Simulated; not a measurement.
Crystal: YbSe.

```xyz
2
Lattice="0.0000 2.9335 2.9335 2.9335 0.0000 2.9335 2.9335 2.9335 0.0000" Properties=species:S:1:pos:R:3 pbc="T T T"
Yb    0.0000    0.0000    0.0000
Se    2.9335    2.9335    2.9335
```

Base run:

```yaml
Program: an electronic-structure code
Functional: PBEsol
Potentials_or_basis: all-electron LAPW, scalar-relativistic
Cutoff: 248 eV
Density_cutoff: 991 eV
Basis_error_allowed: 0.001 eV/atom
k_mesh: 8 × 8 × 8
Occupations: fermi-dirac, width 0.05 eV
Spin: collinear spin, ferromagnetic start
Starting_moments: "[1.0, 0.0] μB"
Hubbard_terms: Yb f U = 2 eV
```

Its results: pressure -2.2 GPa; net moment 0.00 μB per cell.

The run is repeated on the same cell with these changes: functional from PBEsol to LDA; hubbard terms from Yb f U = 2 eV to none. What comes out?

Pressure -5.8 GPa; net moment 0.00 μB per cell.

Several settings changed at once, so the effect can't be laid on one alone.

Caveats: an open f shell can end in a state above the lowest; the magnetic state may not be the lowest (some runs); U is the effective U less J, on atomic orbitals that reach past the spheres (some runs).

Not every run made on this cell is shown here.

Run times: of two timed runs behind this (inputs of 2 atoms), the shorter needed 38 s of wall time and the longer 2.4 min, on 2 threads of AMD EPYC 7R43 (Zen 3) or Arm Neoverse V1. Of these: LDA band structure, 38 s. The hosts were shared, so the times are rough. The program was a development build.
